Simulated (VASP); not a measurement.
# AlAs (F-43m) in VASP: further runs

Runs on AlAs. Level: PBE. Tasks: G0W0 quasiparticle levels.

Program: VASP 6.6.1. These are calculated values, not measurements. Logs are shortened: lines on timing, memory, paths and dates and some standing lists are left out, and cuts for length are marked.

## 1. The crystal as given

It takes space group F-43m (No. 216, cubic). The conventional cell has a = 5.661 Å, b = 5.661 Å, c = 5.661 Å, α = 90.00°, β = 90.00°, γ = 90.00°. Around As (site symmetry -43m) lie 4 Al at 2.45 Å. Around Al (site symmetry -43m) lie 4 As at 2.45 Å.

## 2. G0W0 quasiparticle levels, PBE

The input, POSCAR:

```
AlAs
1.0
    0.0000000000      2.8304000000      2.8304000000
    2.8304000000      0.0000000000      2.8304000000
    2.8304000000      2.8304000000      0.0000000000
As Al
1 1
Direct
    0.7500000000      0.7500000000      0.7500000000
    0.0000000000      0.0000000000      0.0000000000
```

The input, INCAR.step1:

```
PREC     = Accurate       # precision mode
ENCUT    = 450            # plane-wave cutoff, eV
EDIFF    = 1E-8           # SCF threshold, eV
ISMEAR   = 0              # smearing method
SIGMA    = 0.01           # smearing width, eV
LREAL    = False          # projectors in reciprocal space
LASPH    = True           # aspherical terms in the spheres
NELM     = 100            # most SCF steps
ALGO     = Normal         # electronic algorithm
LWAVE    = True           # write WAVECAR
LCHARG   = False          # write CHGCAR
GGA      = PE             # functional
```

The input, INCAR.step2:

```
PREC     = Accurate       # precision mode
ENCUT    = 450            # plane-wave cutoff, eV
EDIFF    = 1E-8           # SCF threshold, eV
ISMEAR   = 0              # smearing method
SIGMA    = 0.01           # smearing width, eV
LREAL    = False          # projectors in reciprocal space
LASPH    = True           # aspherical terms in the spheres
NELM     = 1              # most SCF steps
ALGO     = Exact          # electronic algorithm
LWAVE    = True           # write WAVECAR
LCHARG   = False          # write CHGCAR
GGA      = PE             # functional
NBANDS   = 17             # bands
LOPTICS  = True           # frequency-dependent dielectric function
ISTART   = 1
```

The input, INCAR.step3:

```
PREC     = Accurate       # precision mode
ENCUT    = 450            # plane-wave cutoff, eV
EDIFF    = 1E-8           # SCF threshold, eV
ISMEAR   = 0              # smearing method
SIGMA    = 0.01           # smearing width, eV
LREAL    = False          # projectors in reciprocal space
LASPH    = True           # aspherical terms in the spheres
ALGO     = EVGW0          # electronic algorithm
LWAVE    = False          # write WAVECAR
LCHARG   = False          # write CHGCAR
GGA      = PE             # functional
NELMGW   = 1            
NBANDS   = 17             # bands
ENCUTGW  = 75             # cutoff of the response function
NOMEGA   = 48             # frequency points
PRECFOCK = Fast         
ISTART   = 1            
NBANDSGW = 12
```

The input, KPOINTS:

```
Automatic mesh
0
Gamma
  3 3 3
```

Potentials or basis: VASP PAW PBE potentials, release 64 (As_GW, Al_GW).

Started as:

```sh
$ cat potpaw_PBE.64/As_GW/POTCAR potpaw_PBE.64/Al_GW/POTCAR > POTCAR
$ cp INCAR.step1 INCAR
$ mpirun -np 1 vasp_std > vasp.out
$ cp INCAR.step2 INCAR
$ mpirun -np 1 vasp_std > vasp.out
$ cp INCAR.step3 INCAR
$ mpirun -np 1 vasp_std > vasp.out
```

OUTCAR:

```text
PREC = Accurate
   ENCUT = 450
   EDIFF = 1E-8
   ISMEAR = 0
   LREAL = False
   LASPH = True
   GGA = PE
   NELMGW = 1
   ENCUTGW = 75
   PRECFOCK = Fast
   ISTART = 1

 Found      4 irreducible k-points:

 Following reciprocal coordinates:
            Coordinates               Weight
  0.000000  0.000000  0.000000      1.000000
  0.333333  0.000000  0.000000      8.000000
  0.333333  0.333333  0.000000      6.000000
 -0.333333  0.333333  0.000000     12.000000
   k-points           NKPTS =      4   k-points in BZ     NKDIM =     27   number of bands    NBANDS=     17
   number of dos      NEDOS =    301   number of ions     NIONS =      2
   total plane-waves  NPLWV =  21952
   dimension x,y,z NGX =    28 NGY =   28 NGZ =   28
   dimension x,y,z NGXF=    56 NGYF=   56 NGZF=   56
   ions per type =               1   1
   NGX,Y,Z   is equivalent  to a cutoff of  11.63, 11.63, 11.63 a.u.
   NGXF,Y,Z  is equivalent  to a cutoff of  23.26, 23.26, 23.26 a.u.
 SYSTEM =  unknown system
   PREC   = accura    normal or accurate (medium, high low for compatibility)
   ISTART =      1    job   : 0-new  1-cont  2-samecut
   ICHARG =      0    charge: 1-file 2-atom 10-const
   ISPIN  =      1    spin polarized calculation?
   LNONCOLLINEAR =      F non collinear calculations
   LSORBIT =      F    spin-orbit coupling
   LASPH  =      T    aspherical Exc in radial PAW
   ENCUT  =  450.0 eV  33.07 Ry    5.75 a.u.   6.92  6.92  6.92*2*pi/ulx,y,z
   NELM   =     60;   NELMIN=  2; NELMDL=  0     # of ELM steps
   EDIFF  = 0.1E-07   stopping-criterion for ELM
   LREAL  =      F    real-space projection
   EDIFFG = 0.1E-06   stopping-criterion for IOM
   NSW    =      0    number of steps for IOM
   IBRION =     -1    ionic relax: 0-MD 1-quasi-New 2-CG
   NFREE  =      0    steps in history (QN), initial steepest desc. (CG)
   ISIF   =      0    stress and relaxation
   ISYM   =      3    0-nonsym 1-usesym 2-fastsym
   POTIM  = 0.5000    time-step for ionic-motion
   TEBEG  =    0.0;   TEEND  =   0.0 temperature during run
   PSTRESS=    0.0 pullay stress
   NELECT =       8.0000    total number of electrons
   NUPDOWN=      -1.0000    fix difference up-down
   EMIN   =  10.00;   EMAX   =-10.00  energy-range for DOS
   EFERMI =   0.00;   METHOD = LEGACY
   ISMEAR =     0;   SIGMA  =   0.01  broadening in eV -4-tet -1-fermi 0-gaus
   EFERMI_NEDOS =   21; number of points for ismear=-14 and -15
   IALGO  =     38    algorithm
   IMIX   =      4    mixing-type and parameters
     AMIX     =   0.40;   BMIX     =  1.00
     AMIX_MAG =   1.60;   BMIX_MAG =  1.00
  volume/ion in A,a.u.               =      22.67       153.02
  Fermi-wavevector in a.u.,A,eV,Ry     =   0.918150  1.735052 11.469706  0.843000
  Thomas-Fermi vector in A             =   2.043199
   LORBIT       =      0    0 simple, 1 ext, 2 COOP (PROOUT), +10 PAW based schemes
   GGA     = PE    functional components
   LHFCALC =     T    Hartree Fock is set to
   PRECFOCK=fast      Normal, Fast or Accurate (Low or Medium for compatibility)
   ENCUT4O =  -1.0   cutoff for four orbital integrals eV
   NKREDX  =     1    reduce k-point grid by
   NKREDY  =     1    reduce k-point grid by
   NKREDZ  =     1    reduce k-point grid by
   AEXX    =    1.0000 exact exchange contribution
   HFSCREEN=    0.0000 screening length (either q_TF or 0.3 A-1)
   HFSCREENC=   0.0000 screening length for correlation (either q_TF or 0.3 A-1)
   ENCUTFOCK=  -1.0 apply spherical cutoff to Coloumb kernel
   IVDW    =     0    specifies the selected vdW correction
   LEPSILON=     F    determine dielectric tensor
   LRPA    =     F    only Hartree local field effects (RPA)
   LRPAFORCE           =     F    calculate RPA forces
   ENCUTGW             =  75.0    cutoff for response function in eV
   ENCUTGWSOFT         =  60.0    soft cutoff for Coulomb kernel in GW response function in eV
   ENCUTLF             =  -1.0    cutoff for local field effects
   NELMGW              =     1    number of iterations in solving QP/BSE equation
   NELMHF              =     1    number of iterations in the inner HF iteration
   NKREDLFX            =     1    NKREDLFY  =   1   NKREDLFZ  =   1
 non-spin polarized calculation
 Gauss-broadening in eV      SIGMA  =   0.01
  energy-cutoff  :      450.00
  volume of cell :       45.35
 maximum number of plane-waves:      1002
  NGX = 16; NGY = 16; NGZ = 16
   NGX = 13   NGY = 13   NGZ = 13
 maximum number of plane-waves:        72
 NGX is ok and might be reduce to    14

 QP shifts <psi_nk| G(iteration)W_0 |psi_nk>: iteration 1
 for sc-GW calculations column KS-energies equals QP-energies in previous step
 and V_xc(KS)=  KS-energies - (<T + V_ion + V_H > + <T+V_H+V_ion>^1  + <V_x>^1)

 k-point   1 :       0.0000    0.0000    0.0000
  band No.  KS-energies  QP-energies   sigma(KS)   V_xc(KS)     V^pw_x(r,r')   Z            occupation Imag(sigma)

      1      -8.3334      -8.4089     -10.9858     -10.8834     -17.8582       0.7373       2.0000       1.3841
      2       3.5353       3.7355     -11.0385     -11.2964     -13.6192       0.7760       2.0000       0.0841
      3       3.5353       3.7355     -11.0385     -11.2964     -13.6192       0.7760       2.0000       0.0841
      4       3.5353       3.7355     -11.0385     -11.2964     -13.6192       0.7760       2.0000       0.0841
      5       5.5669       6.6231      -8.5626      -9.9194      -5.1830       0.7785       0.0000      -0.0817
      6       7.7457       8.6139      -7.9976      -9.1275      -4.4303       0.7683       0.0000      -0.1127
      7       7.7457       8.6139      -7.9976      -9.1275      -4.4303       0.7683       0.0000      -0.1127
      8       7.7457       8.6139      -7.9976      -9.1275      -4.4303       0.7683       0.0000      -0.1127
      9      12.3652      13.0574      -6.5765      -7.4384      -2.1530       0.8030       0.0000      -0.3636
     10      12.4762      13.5642      -7.6467      -9.0745      -3.6484       0.7620       0.0000      -0.2176
     11      12.4762      13.5642      -7.6467      -9.0745      -3.6484       0.7620       0.0000      -0.2176
     12      14.9039      15.7496      -6.4767      -7.5650      -1.9594       0.7771       0.0000      -0.5607

 k-point   2 :       0.3333    0.0000    0.0000
  band No.  KS-energies  QP-energies   sigma(KS)   V_xc(KS)     V^pw_x(r,r')   Z            occupation Imag(sigma)

      1      -7.3745      -7.3247     -11.1671     -11.2376     -17.7919       0.7067       2.0000       1.1469
      2      -0.9944      -1.1425     -10.1709      -9.9704     -13.6264       0.7385       2.0000       0.2235
      3       2.8608       2.9856     -10.8715     -11.0329     -13.5167       0.7738       2.0000       0.0906
      4       2.8608       2.9856     -10.8715     -11.0329     -13.5167       0.7738       2.0000       0.0906
      5       5.8524       6.7203      -8.1319      -9.2496      -4.7830       0.7765       0.0000      -0.0833
      6       8.3245       9.1835      -7.8048      -8.9185      -4.1428       0.7714       0.0000      -0.1284
      7       8.3245       9.1835      -7.8048      -8.9185      -4.1428       0.7714       0.0000      -0.1284
      8      11.0142      11.8704      -7.8108      -8.9467      -3.6930       0.7538       0.0000      -0.2478
      9      12.5134      13.5014      -7.5696      -8.8664      -3.4158       0.7619       0.0000      -0.2961
     10      12.5134      13.5014      -7.5696      -8.8664      -3.4158       0.7619       0.0000      -0.2961
     11      12.8667      13.6669      -6.8875      -7.9010      -2.5536       0.7896       0.0000      -0.3646
     12      17.4350      18.6759      -7.1437      -8.7841      -2.4028       0.7564       0.0000      -0.6983

 k-point   3 :       0.3333    0.3333    0.0000
  band No.  KS-energies  QP-energies   sigma(KS)   V_xc(KS)     V^pw_x(r,r')   Z            occupation Imag(sigma)

      1      -7.0303      -6.9655     -11.2728     -11.3654     -17.7612       0.6998       2.0000       1.0479
      2      -0.7874      -0.8689     -10.4368     -10.3265     -13.8609       0.7385       2.0000       0.2172
      3       1.7176       1.7091     -10.5335     -10.5224     -13.3550       0.7621       2.0000       0.1108
      4       1.7176       1.7091     -10.5335     -10.5224     -13.3550       0.7621       2.0000       0.1108
      5       5.4596       6.0322      -7.4286      -8.1614      -4.0975       0.7814       0.0000      -0.0808
      6       6.4823       7.1881      -7.6255      -8.5278      -4.2607       0.7822       0.0000      -0.0884
      7      11.6514      12.7411      -8.3318      -9.7903      -4.1102       0.7472       0.0000      -0.2769
      8      11.6514      12.7411      -8.3318      -9.7903      -4.1102       0.7472       0.0000      -0.2769
      9      12.5423      13.8054      -8.3411      -9.9869      -4.2387       0.7675       0.0000      -0.3060
     10      14.4171      15.5987      -7.5726      -9.1078      -3.2591       0.7697       0.0000      -0.4194
     11      17.1579      18.3383      -6.9675      -8.5136      -2.2750       0.7634       0.0000      -0.6757
     12      17.7947      19.1395      -7.2017      -8.9271      -2.5870       0.7794       0.0000      -0.8256

 k-point   4 :      -0.3333    0.3333    0.0000
  band No.  KS-energies  QP-energies   sigma(KS)   V_xc(KS)     V^pw_x(r,r')   Z            occupation Imag(sigma)

      1      -6.4706      -6.3529     -11.5689     -11.7393     -17.8755       0.6907       2.0000       0.9294
      2      -1.5716      -1.7447     -10.2093      -9.9714     -13.9439       0.7276       2.0000       0.2488
      3      -0.0238      -0.1894      -9.8767      -9.6572     -12.8616       0.7544       2.0000       0.1637
      4       1.9772       2.0019     -10.6161     -10.6484     -13.3800       0.7639       2.0000       0.1041
      5       6.0685       6.7162      -7.5150      -8.3442      -4.1210       0.7812       0.0000      -0.0864
      6       9.8457      10.8118      -8.1920      -9.4414      -4.5482       0.7732       0.0000      -0.1716
      7      10.7797      11.7878      -7.9784      -9.3165      -3.8466       0.7533       0.0000      -0.2400
      8      11.0998      12.1554      -8.1555      -9.5560      -3.9734       0.7537       0.0000      -0.2504
      9      11.4261      12.4240      -7.9484      -9.2668      -3.8191       0.7569       0.0000      -0.2489
     10      12.3725      13.3623      -7.5839      -8.8635      -3.5306       0.7736       0.0000      -0.2791
     11      17.8105      18.9633      -6.5333      -8.0199      -2.0343       0.7755       0.0000      -0.7120
     12      18.2421      19.3958      -6.6580      -8.1484      -2.0993       0.7741       0.0000      -0.7808
```

Wall time 10 s (1 thread of Intel Xeon 6975P-C (Granite Rapids), shared host); peak memory 0.27 GiB.

The run converged, but some of its settings lie outside the range that counts as converged, so its numbers aren't taken as properties of the crystal.

Results:

| Quantity | Value |
| --- | --- |
| Band gap on the k mesh, mean-field level | 1.92 eV, indirect (least direct gap 2.03 eV) |
| Quasiparticle gap | 2.30 eV |
| Least direct quasiparticle gap | 2.89 eV |

Caveat: the k mesh is coarse (spacing up to 0.64 Å⁻¹), so the values aren't converged; bands, screening cutoff and mesh are small and nothing is extrapolated, so the quasiparticle values aren't converged; an odd mesh through Γ misses points on the zone boundary, where band edges often lie.

(Part 1 of 2 ends here.)
